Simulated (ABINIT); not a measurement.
**Cr in ABINIT: the effect of functional**

The system is Cr.

```
Cr
1.0
     2.71400    0.00000    0.00000
    -1.35700    2.35039    0.00000
     0.00000    0.00000    4.41000
Cr
2
Direct
  0.66667 0.33333 0.75000
  0.33333 0.66667 0.25000
```

This isn't the form of Cr at room conditions, which is bcc.

Alike in all runs:

| Property | Result |
| --- | --- |
| Program | ABINIT 10.8.3 (patched build) |
| Task | band structure |
| Potentials or basis | JTH PAW PBE v2.0 |
| Cutoff | 762 eV |
| k mesh | 9 × 9 × 5 |
| Occupations | fermi-dirac, width 0.05 eV |
| Spin | collinear spin, ferromagnetic start |
| Starting moments | [3.0, 3.0] μB |

Task: One run gave: pressure -20.0 GPa; moment 1.17 μB. Which functional did it use?
A. LDA
B. BLYP
C. PBEsol

Result: B.

```csv
functional,pressure (GPa),moment (μB)
LDA,-38.1,0.75
PBEsol,-32.1,1.51
BLYP,-20.0,1.17
```

Caveats: the PAW data sets were made with another functional, which shifts forces and pressure a little; the pressure on the cell as given is tens of GPa (some runs).

Wall-clock times with 2 atoms in the input: LDA band structure, 3.8 min; PBEsol band structure, 4 min; BLYP band structure, 4.2 min. They ran on one thread of Arm Neoverse V2. Launch command: `abinit run.abi > log 2>&1`. This isn't a like-for-like benchmark. The hosts were shared, so the times are rough.
